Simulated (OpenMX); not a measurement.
# PtS2 (P1) in OpenMX: convergence with VNA

Aim: find how far VNA must go before the results for PtS2 settle, at PBE. This setting moves, with any that are tied to it; all else stays.

All numbers are computed with OpenMX 3.8.5; they aren't measurements. Logs are shortened: lines on timing, memory, paths and dates and some standing lists are left out, and cuts for length are marked.

## 1. The cell of the first run

The typed cell holds 3 atoms: a = 3.543 Å, b = 3.543 Å, c = 5.039 Å, α = 90.00°, β = 90.00°, γ = 120.00°.

The cell isn't the ideal one: atoms moved at random, drawn with an rms of 0.05 Å.

## 2. With VNA 1 3

PtS2.dat

```
System.CurrrentDirectory             ./
System.Name                          PtS2
DATA.PATH                            ./DFT_DATA13
level.of.stdout                      1
level.of.fileout                     0
Species.Number                       2
<Definition.of.Atomic.Species
  Pt  Pt7.0-s3p2d2           Pt_PBE13
  S   S7.0-s2p2d1            S_PBE13
Definition.of.Atomic.Species>

Atoms.Number                         3
Atoms.SpeciesAndCoordinates.Unit     FRAC
<Atoms.SpeciesAndCoordinates
    1  Pt   -0.0111560000   -0.0159470000    0.0021870000   8.000  8.000
    2  S     0.6764750000    0.3295690000    0.7680190000   3.000  3.000
    3  S     0.3266990000    0.6592340000    0.2325730000   3.000  3.000
Atoms.SpeciesAndCoordinates>

Atoms.UnitVectors.Unit               Ang
<Atoms.UnitVectors
     3.5432000000    0.0000000000    0.0000000000
    -1.7716000000    3.0685012107    0.0000000000
     0.0000000000    0.0000000000    5.0388000000
Atoms.UnitVectors>

scf.XcType                           GGA-PBE
scf.SpinPolarization                 off
scf.ElectronicTemperature            580.226
scf.energycutoff                     400.0
scf.maxIter                          100
scf.EigenvalueSolver                 band
scf.Kgrid                            7 7 5
scf.Mixing.Type                      rmm-diisk
scf.Init.Mixing.Weight               0.05
scf.Min.Mixing.Weight                0.001
scf.Max.Mixing.Weight                0.3
scf.Mixing.History                   25
scf.Mixing.StartPulay                8
scf.criterion                        1.0e-8
scf.stress.tensor                    on
MD.Type                              nomd
scf.BufferL.VNA                      1
scf.RadialF.VNA                      3
```

Potentials or basis: OpenMX 2013 PBE set, Pt7.0-s3p2d2, S7.0-s2p2d1, grid cutoff 400 Ry.

Command:

```bash
> openmx PtS2.dat -nt 1 > PtS2.std
```

PtS2.out:

```text
Required cutoff energy (Ryd) for 3D-grids = 400.0000
      Used cutoff energy (Ryd) for 3D-grids = 380.4122, 380.4122, 391.8775
  Num. of grids of a-, b-, and c-axes = 36, 36, 60

  Num.Grid1.    36
  Num.Grid2.    36
  Num.Grid3.    60

  Cell_Volume =    369.696717264972 (Bohr^3)
  GridVol     =      0.004754330212 (Bohr^3)
  Cell vectors (bohr) of the grid cell (gtv)
    gtv_a =  0.185991031187,  0.000000000000,  0.000000000000
    gtv_b = -0.092995515594,  0.161072957885,  0.000000000000
    gtv_c =  0.000000000000,  0.000000000000,  0.158699188521
    |gtv_a| =  0.185991031187
    |gtv_b| =  0.185991031188
    |gtv_c| =  0.158699188521

***********************************************************

***********************************************************
                  SCF history at MD= 1
***********************************************************

   SCF=   1  NormRD=  1.000000000000  Uele= -20.867588438980
   SCF=   2  NormRD=  2.242025562828  Uele= -21.128737168708
   SCF=   3  NormRD=  2.185622453944  Uele= -21.153999945175
   SCF=   4  NormRD=  1.156399140404  Uele= -21.658833884823
   SCF=   5  NormRD=  0.698040448971  Uele= -21.937068860768
   SCF=   6  NormRD=  0.470253934644  Uele= -22.028853092851
   SCF=   7  NormRD=  0.330108544232  Uele= -22.055742632558
   SCF=   8  NormRD=  0.231344120237  Uele= -22.075182704440
   SCF=   9  NormRD=  0.009891737482  Uele= -22.110417104409
   SCF=  10  NormRD=  0.006970171336  Uele= -22.110080707677
   SCF=  11  NormRD=  0.001174477637  Uele= -22.106343143226
   SCF=  12  NormRD=  0.000403759160  Uele= -22.107173360573
   SCF=  13  NormRD=  0.000201372438  Uele= -22.107011409138
   SCF=  14  NormRD=  0.000066179554  Uele= -22.106982887126
   SCF=  15  NormRD=  0.000005745602  Uele= -22.106988467827
   SCF=  16  NormRD=  0.000002277660  Uele= -22.106984809429
   SCF=  17  NormRD=  0.000000201478  Uele= -22.106985246635
   SCF=  18  NormRD=  0.000000058716  Uele= -22.106985266784
   SCF=  19  NormRD=  0.000000007679  Uele= -22.106985259087

***********************************************************
        Total energy (Hartree) at MD = 1
***********************************************************

  Uele.        -22.106985259087

  Ukin.         42.887280372419
  UH0.       -1278.328203269107
  UH1.           0.029923220554
  Una.         -32.830471310454
  Unl.         -11.306339918373
  Uxc0.         -9.651011376319
  Uxc1.         -9.651011376319
  Ucore.      1186.087808083541
  Uhub.          0.000000000000
  Ucs.           0.000000000000
  Uzs.           0.000000000000
  Uzo.           0.000000000000
  Uef.           0.000000000000
  UvdW           0.000000000000
  Utot.       -112.762025574058

  Note:
[... 19 lines left out ...]
  (see also PRB 72, 045121(2005) for the energy contributions)

  Chemical potential (Hartree)      -0.213961463390

***********************************************************
           Eigenvalues (Hartree) of SCF KS-eq.
***********************************************************

   Chemical Potential (Hatree) =  -0.21396146338965
   Number of States            =  28.00000000000001
   Eigenvalues
              Up-spin           Down-spin

   kloop=0
   k1=  -0.42857 k2=  -0.42857 k3=  -0.40000

    1   -2.18224579072068  -2.18224579072068
    2   -2.18108733526418  -2.18108733526418
    3   -2.17366141640883  -2.17366141640883
    4   -0.68898770775905  -0.68898770775905
    5   -0.67660849260092  -0.67660849260092
    6   -0.46846282945764  -0.46846282945764
[... 13 lines left out ...]
   20    0.14784653834250   0.14784653834250
   21    0.16513526935884   0.16513526935884
   [... 24 higher levels ...]

   kloop=1
   k1=  -0.42857 k2=  -0.42857 k3=  -0.20000

    1   -2.18225348259515  -2.18225348259515
    2   -2.18109880831211  -2.18109880831211
    3   -2.17366581987134  -2.17366581987134
    4   -0.68742044125763  -0.68742044125763
    5   -0.67941187756348  -0.67941187756348
    6   -0.46476547961727  -0.46476547961727
[... 13 lines left out ...]
   20    0.13089127835183   0.13089127835183
   21    0.18641428912211   0.18641428912211
   [... 24 higher levels ...]

   [... 120 further k-points ...]

   kloop=122
   k1=   0.00000 k2=  -0.00000 k3=   0.00000

    1   -2.18400771851542  -2.18400771851542
    2   -2.18241659252051  -2.18241659252051
    3   -2.17468479899265  -2.17468479899265
    4   -0.76353383131755  -0.76353383131755
    5   -0.64955330020300  -0.64955330020300
    6   -0.45124630576613  -0.45124630576613
[... 13 lines left out ...]
   20    0.11301124274851   0.11301124274851
   21    0.27241344629375   0.27241344629375
   [... 24 higher levels ...]

***********************************************************
                   Mulliken populations
***********************************************************

  Total spin moment (muB)   0.000000000

                    Up spin      Down spin     Sum           Diff
      1   Pt      7.944343822  7.944343822  15.888687645   0.000000000
      2    S      3.026670160  3.026670160   6.053340320   0.000000000
      3    S      3.028986018  3.028986018   6.057972035   0.000000000

 Sum of MulP: up   =    14.00000 down          =    14.00000
              total=    28.00000 ideal(neutral)=    28.00000

  Decomposed Mulliken populations

    1   Pt          Up spin      Down spin     Sum           Diff
            multiple
  s           0    0.651465251  0.651465251   1.302930502   0.000000000
   sum over m      0.651465251  0.651465251   1.302930502   0.000000000
  s           1   -0.088529689 -0.088529689  -0.177059377   0.000000000
   sum over m     -0.088529689 -0.088529689  -0.177059377   0.000000000
  s           2   -0.004197018 -0.004197018  -0.008394036   0.000000000
   sum over m     -0.004197018 -0.004197018  -0.008394036   0.000000000
   sum over m+mul  0.558738544  0.558738544   1.117477088   0.000000000
  px          0    1.001379555  1.001379555   2.002759110   0.000000000
  py          0    1.001431702  1.001431702   2.002863405   0.000000000
  pz          0    0.998986506  0.998986506   1.997973012   0.000000000
   sum over m      3.001797763  3.001797763   6.003595526   0.000000000
  px          1    0.145607819  0.145607819   0.291215637   0.000000000
  py          1    0.146382222  0.146382222   0.292764444   0.000000000
  pz          1    0.099969360  0.099969360   0.199938721   0.000000000
   sum over m      0.391959401  0.391959401   0.783918802   0.000000000
   sum over m+mul  3.393757164  3.393757164   6.787514328   0.000000000
  d3z^2-r^2   0    0.942970467  0.942970467   1.885940935   0.000000000
  dx^2-y^2    0    0.877093294  0.877093294   1.754186587   0.000000000
  dxy         0    0.877900948  0.877900948   1.755801895   0.000000000
  dxz         0    0.779904514  0.779904514   1.559809028   0.000000000
  dyz         0    0.778123241  0.778123241   1.556246482   0.000000000
   sum over m      4.255992464  4.255992464   8.511984927   0.000000000
  d3z^2-r^2   1   -0.078645792 -0.078645792  -0.157291583   0.000000000
  dx^2-y^2    1   -0.095997056 -0.095997056  -0.191994112   0.000000000
  dxy         1   -0.097591370 -0.097591370  -0.195182740   0.000000000
  dxz         1    0.004090594  0.004090594   0.008181187   0.000000000
  dyz         1    0.003999275  0.003999275   0.007998549   0.000000000
   sum over m     -0.264144349 -0.264144349  -0.528288699   0.000000000
   sum over m+mul  3.991848114  3.991848114   7.983696228   0.000000000

    2    S          Up spin      Down spin     Sum           Diff
            multiple
  s           0    0.974012552  0.974012552   1.948025103   0.000000000
   sum over m      0.974012552  0.974012552   1.948025103   0.000000000
  s           1   -0.027112324 -0.027112324  -0.054224649   0.000000000
   sum over m     -0.027112324 -0.027112324  -0.054224649   0.000000000
   sum over m+mul  0.946900227  0.946900227   1.893800454   0.000000000
  px          0    0.683724311  0.683724311   1.367448623   0.000000000
  py          0    0.677986001  0.677986001   1.355972001   0.000000000
  pz          0    0.693138043  0.693138043   1.386276086   0.000000000
   sum over m      2.054848355  2.054848355   4.109696710   0.000000000
  px          1   -0.034001471 -0.034001471  -0.068002942   0.000000000
  py          1   -0.034509203 -0.034509203  -0.069018407   0.000000000
  pz          1   -0.025088449 -0.025088449  -0.050176897   0.000000000
   sum over m     -0.093599123 -0.093599123  -0.187198246   0.000000000
   sum over m+mul  1.961249232  1.961249232   3.922498463   0.000000000
  d3z^2-r^2   0    0.018529982  0.018529982   0.037059963   0.000000000
  dx^2-y^2    0    0.024102287  0.024102287   0.048204575   0.000000000
  dxy         0    0.025198407  0.025198407   0.050396814   0.000000000
  dxz         0    0.024808406  0.024808406   0.049616812   0.000000000
  dyz         0    0.025881619  0.025881619   0.051763238   0.000000000
   sum over m      0.118520701  0.118520701   0.237041402   0.000000000
   sum over m+mul  0.118520701  0.118520701   0.237041402   0.000000000

    3    S          Up spin      Down spin     Sum           Diff
            multiple
  s           0    0.973714867  0.973714867   1.947429734   0.000000000
   sum over m      0.973714867  0.973714867   1.947429734   0.000000000
  s           1   -0.027895891 -0.027895891  -0.055791781   0.000000000
   sum over m     -0.027895891 -0.027895891  -0.055791781   0.000000000
   sum over m+mul  0.945818976  0.945818976   1.891637952   0.000000000
  px          0    0.678093694  0.678093694   1.356187388   0.000000000
  py          0    0.685798719  0.685798719   1.371597439   0.000000000
  pz          0    0.693141238  0.693141238   1.386282476   0.000000000
   sum over m      2.057033652  2.057033652   4.114067303   0.000000000
  px          1   -0.035201571 -0.035201571  -0.070403142   0.000000000
  py          1   -0.034657003 -0.034657003  -0.069314007   0.000000000
  pz          1   -0.025301696 -0.025301696  -0.050603391   0.000000000
   sum over m     -0.095160270 -0.095160270  -0.190320541   0.000000000
   sum over m+mul  1.961873381  1.961873381   3.923746763   0.000000000
  d3z^2-r^2   0    0.018799476  0.018799476   0.037598951   0.000000000
  dx^2-y^2    0    0.025838198  0.025838198   0.051676396   0.000000000
  dxy         0    0.025049693  0.025049693   0.050099385   0.000000000
  dxz         0    0.026224817  0.026224817   0.052449634   0.000000000
  dyz         0    0.025381477  0.025381477   0.050762954   0.000000000
   sum over m      0.121293660  0.121293660   0.242587320   0.000000000
   sum over m+mul  0.121293660  0.121293660   0.242587320   0.000000000

***********************************************************
       xyz-coordinates (Ang) and forces (Hartree/Bohr)
***********************************************************

<coordinates.forces
  3
    1    Pt     1.76032   3.01957   0.01102   0.036556805593  0.044342638095 -0.001398104377
    2     S     1.81302   1.01128   3.86989  -0.029622797412 -0.023482468461  0.263817628843
    3     S    -0.01034   2.02286   1.17189  -0.006932232764 -0.021214751568 -0.262227719849
coordinates.forces>

***********************************************************
       Fractional coordinates of the final structure
***********************************************************

     1     Pt     0.98884400000000   0.98405300000000   0.00218700000000
     2      S     0.67647500000000   0.32956900000000   0.76801900000000
     3      S     0.32669900000000   0.65923400000000   0.23257300000000
```

Wall time 72 s (1 thread of Arm Neoverse V1, shared host); peak memory 0.62 GiB.

What came out:

| Property | Result |
| --- | --- |
| Free energy | -3068.4200 eV |
| Pressure | 733.8 GPa |
| Largest force | 13.705 eV/Å |
| Band gap on the k mesh | none (metal or under the smearing width) |
| Mulliken charges | Pt +0.11; S -0.05, -0.06 e |

## 3. With VNA 2 4

PtS2.dat: that of step 2 with these lines changed.

```diff
@@ -42,3 +42,3 @@
 MD.Type                              nomd
-scf.BufferL.VNA                      1
-scf.RadialF.VNA                      3
+scf.BufferL.VNA                      2
+scf.RadialF.VNA                      4
```

Potentials or basis: OpenMX 2013 PBE set, Pt7.0-s3p2d2, S7.0-s2p2d1, grid cutoff 400 Ry.

Command:

```bash
> openmx PtS2.dat -nt 1 > PtS2.std
```

It took 73 s on 1 thread of Arm Neoverse V1, shared host; peak memory 0.61 GiB.

What came out:

```
Free energy            : -3065.3279 eV
Pressure               : 15.9 GPa
Largest force          : 1.757 eV/Å
Band gap on the k mesh : 0.67 eV, indirect (least direct gap 1.05 eV)
Mulliken charges       : Pt +0.54; S -0.27 e
```

## 4. With VNA 3 6

PtS2.dat: that of step 3 with these lines changed.

```diff
@@ -42,3 +42,3 @@
 MD.Type                              nomd
-scf.BufferL.VNA                      2
-scf.RadialF.VNA                      4
+scf.BufferL.VNA                      3
+scf.RadialF.VNA                      6
```

Command:

```bash
> openmx PtS2.dat -nt 1 > PtS2.std
```

It took 75 s on 1 thread of Arm Neoverse V1, shared host; peak memory 0.64 GiB.

Results:

```
Free energy            : -3065.3946 eV
Pressure               : 14.9 GPa
Largest force          : 1.752 eV/Å
Band gap on the k mesh : 0.73 eV, indirect (least direct gap 1.10 eV)
Mulliken charges       : Pt +0.54; S -0.27 e
```

## 5. With VNA 4 8

PtS2.dat: that of step 4 with these lines changed.

```diff
@@ -42,3 +42,3 @@
 MD.Type                              nomd
-scf.BufferL.VNA                      3
-scf.RadialF.VNA                      6
+scf.BufferL.VNA                      4
+scf.RadialF.VNA                      8
```

Command:

```bash
> openmx PtS2.dat -nt 1 > PtS2.std
```

It took 78 s on 1 thread of Arm Neoverse V1, shared host; peak memory 0.7 GiB.

What came out:

```yaml
Free_energy: -3065.3977 eV
Pressure: 14.8 GPa
Largest_force: 1.762 eV/Å
Band_gap_on_the_k_mesh: 0.73 eV, indirect (least direct gap 1.09 eV)
Mulliken_charges: Pt +0.54; S -0.27 e
```

## 6. With VNA 5 10

PtS2.dat: that of step 5 with these lines changed.

```diff
@@ -42,3 +42,3 @@
 MD.Type                              nomd
-scf.BufferL.VNA                      4
-scf.RadialF.VNA                      8
+scf.BufferL.VNA                      5
+scf.RadialF.VNA                      10
```

Potentials or basis: OpenMX 2013 PBE set, Pt7.0-s3p2d2, S7.0-s2p2d1, grid cutoff 400 Ry.

Command:

```bash
> openmx PtS2.dat -nt 1 > PtS2.std
```

It took 80 s on 1 thread of Arm Neoverse V1, shared host; peak memory 0.68 GiB.

What came out:

```yaml
Free_energy: -3065.4192 eV
Pressure: 14.5 GPa
Largest_force: 1.727 eV/Å
Band_gap_on_the_k_mesh: 0.72 eV, indirect (least direct gap 1.08 eV)
Mulliken_charges: Pt +0.54; S -0.27 e
```

## 7. With VNA 6 12

PtS2.dat: that of step 6 with these lines changed.

```diff
@@ -42,3 +42,3 @@
 MD.Type                              nomd
-scf.BufferL.VNA                      5
-scf.RadialF.VNA                      10
+scf.BufferL.VNA                      6
+scf.RadialF.VNA                      12
```

Command:

```bash
> openmx PtS2.dat -nt 1 > PtS2.std
```

Wall time 85 s (1 thread of Arm Neoverse V1, shared host); peak memory 0.75 GiB.

What came out:

- Free energy: -3065.4182 eV
- Pressure: 14.5 GPa
- Largest force: 1.729 eV/Å
- Band gap on the k mesh: 0.72 eV, indirect (least direct gap 1.08 eV)
- Mulliken charges: Pt +0.54; S -0.27 e

## 8. With VNA 6 16

PtS2.dat: that of step 7 with these lines changed.

```diff
@@ -43,2 +43,2 @@
 scf.BufferL.VNA                      6
-scf.RadialF.VNA                      12
+scf.RadialF.VNA                      16
```

Command:

```bash
> openmx PtS2.dat -nt 1 > PtS2.std
```

Run time: 89 s. Hardware: 1 thread of Arm Neoverse V1, shared host; peak memory 0.71 GiB.

It converged, with:

- Free energy: -3065.4180 eV
- Pressure: 14.5 GPa
- Largest force: 1.729 eV/Å
- Band gap on the k mesh: 0.72 eV, indirect (least direct gap 1.08 eV)
- Mulliken charges: Pt +0.54; S -0.27 e

## 9. Summary

```
 VNA  energy less the tightest run, at zero smearing (meV/atom)  pressure (GPa)  largest force (eV/Å)  gap on the mesh (eV)  SCF cycles  CPU time (s)  peak memory (GiB)
 1 3                                                    -999.17          733.80                13.705                 0.000          19            72               0.62
 2 4                                                      30.02           15.95                 1.757                 0.666          19            73               0.61
 3 6                                                       7.78           14.94                 1.752                 0.731          19            75               0.64
 4 8                                                       6.78           14.76                 1.762                 0.727          19            78                0.7
5 10                                                      -0.40           14.53                 1.727                 0.720          19            80               0.68
6 12                                                      -0.07           14.50                 1.729                 0.717          19            85               0.75
6 16                                                       0.00           14.50                 1.729                 0.717          19            89               0.71
```

Against the tightest run, the energy stays within 1 meV/atom from 5 10 on; the pressure stays within 0.1 GPa from 5 10 on; the largest force stays within 0.005 eV/Å from 5 10 on; the gap on the mesh stays within 0.01 eV from 4 8 on. The tightest run that finished is the yardstick and may itself not be fully converged.

Caveats: spin-orbit coupling is left out, which moves the levels of the heavy elements; an odd mesh through Γ misses points on the zone boundary, where band edges often lie; the basis of atomic orbitals isn't converged, which shifts pressures, moduli and gaps.
